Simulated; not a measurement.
A run of the program:

input.yaml

```yaml
crystal:
  lattice:
    - [0.0, 2.8405, 2.8405]
    - [2.8405, 0.0, 2.8405]
    - [2.8405, 2.8405, 0.0]
  atoms:
    - { symbol: Sn, position: [0.0, 0.0, 0.0] }
    - { symbol: As, position: [0.5, 0.5, 0.5] }
kpoints:
  mp_grid: { grid: [8, 8, 8] }
  band_path:
    path:
      - [0.0, 0.0, 0.0]
      - [0.5, 0.0, 0.5]
      - [0.5, 0.25, 0.75]
      - [0.375, 0.375, 0.75]
      - [0.0, 0.0, 0.0]
      - [0.5, 0.5, 0.5]
      - [0.625, 0.25, 0.625]
      - [0.5, 0.25, 0.75]
    npoints: 6
scf:
  occupations: { method: fermi_dirac, width: 0.05 }
hamiltonian:
  xc: pbesol
  pseudopotentials: { kind: all_electron, lapw: { basis_error: 0.001 } }
output:
  forces: true
  stress: true
  eigenvalues: true
```

Potentials or basis: all-electron LAPW, scalar-relativistic.

Launch:

```bash
$ dft run input.yaml --threads 1 --pin off --max-ram 3072MiB --backend cpu --events-out ev --progress --plain --runs-dir out
```

Hardware: 1 thread of Arm Neoverse V1 (shared host).

Task: How long does it take, and how much memory?

Result: It took 11 s on 1 thread of Arm Neoverse V1, with other jobs on the host, peak memory 0.29 GiB. Counts: scf iterations 7, plane waves 339, k points 29, bands 27.
